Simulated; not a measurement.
A first try at an equation of state with a fit of C, space group Fmmm, using the DFT code, driven from Python.

Script `eos_c.py`:
```python
# -*- coding: utf-8 -*-
"""Equation of state of C."""

import dft as az
from ase.eos import EquationOfState
from ase.units import GPa
import numpy as np

vectors0 = np.array([
    [0.0, 2.127, 3.348],
    [1.228, 0.0, 3.348],
    [1.228, 2.127, 0.0],
])
sites = [
    ("C", (1 / 6, 5 / 6, 1 / 6)),
    ("C", (5 / 6, 1 / 6, 5 / 6)),
]


def on_lattice(cell):
    crystal = az.Crystal(lattice=az.Lattice.of(cell))
    for symbol, position in sites:
        crystal = crystal.atom(symbol, position)
    return crystal


def main():
    # uniform scaling of the cell
    volumes, energies, pressures = [], [], []
    for scale in np.linspace(0.9, 1.1, 9):
        cell = vectors0 * scale ** (1 / 3)
        model = (
            on_lattice(cell).calculation()
            .functional("r2scan")
            .pseudopotentials("paw")
            .basis(650)
            .occupations(az.OccupationsMethod.COLD, width=150 * az.meV)
            .relax()
            .elastic("clamped_ion")
            .kpoints(14, 14, 14)
            .stress()
        )
        data = model.run(threads=1, backend="cpu").report
        volumes.append(abs(np.linalg.det(cell)) / len(sites))
        energies.append(data["free_energy_ev"] / len(sites))
        pressures.append(np.trace(data["stress_gpa"]) / 3)
        print(f"V = {volumes[-1]:8.4f} A^3/atom  F = {energies[-1]:.5f} eV/atom  P = {pressures[-1]:8.3f} GPa")

    eos = EquationOfState(volumes, energies, eos="murnaghan")
    v0, e0, bulk = eos.fit()
    print(f"V0 = {v0:.4f} A^3/atom, E0 = {e0:.5f} eV/atom, B = {bulk / GPa:.1f} GPa")


if __name__ == "__main__":
    main()
```

```console
$ python eos_c.py
Traceback (most recent call last):
  File "eos_c.py", line 55, in <module>
    main()
    ~~~~^^
  File "eos_c.py", line 39, in main
    .elastic("clamped_ion")
     ~~~~~~~^^^^^^^^^^^^^^^
  ...
dft.errors.InputError: .elastic: this is already a relax run, and a run has one kind. Branch from the calculation before .relax(…) to get a elastic run with the same settings
```
(Library frames cut from the traceback.)

What is wrong, and how is it mended?

The fault: two kinds of run are asked of one calculation. The change:

```diff
--- before
+++ after
@@ -37,4 +37,2 @@
             .occupations(az.OccupationsMethod.COLD, width=150 * az.meV)
-            .relax()
-            .elastic("clamped_ion")
             .kpoints(14, 14, 14)
```

After the fix:

```console
$ python eos_c.py
V =   7.8703 A^3/atom  F = -251.57201 eV/atom  P =   37.127 GPa
V =   8.0890 A^3/atom  F = -251.61514 eV/atom  P =   26.296 GPa
V =   8.3076 A^3/atom  F = -251.64432 eV/atom  P =   16.653 GPa
V =   8.5262 A^3/atom  F = -251.66107 eV/atom  P =    8.054 GPa
V =   8.7448 A^3/atom  F = -251.66673 eV/atom  P =    0.382 GPa
V =   8.9634 A^3/atom  F = -251.66249 eV/atom  P =   -6.464 GPa
V =   9.1821 A^3/atom  F = -251.64942 eV/atom  P =  -12.574 GPa
V =   9.4007 A^3/atom  F = -251.62847 eV/atom  P =  -18.028 GPa
V =   9.6193 A^3/atom  F = -251.60049 eV/atom  P =  -22.895 GPa
V0 = 8.7566 A^3/atom, E0 = -251.66671 eV/atom, B = 287.4 GPa
```

Reading the output:
- Total energies depend on the potentials; only differences at equal settings carry meaning.
- Shape and fractional positions are held along the curve, so the bulk modulus is an upper value where they are free to relax.
- Cold and Methfessel-Paxton smearing aren't meant for a gap as narrow as their width.
- Pressure is positive in compression.
- This isn't the structure that C takes at ambient conditions.
- Finished in 120 s on 1 thread of Arm Neoverse V1, with other jobs on the host, peak memory 0.62 GiB.
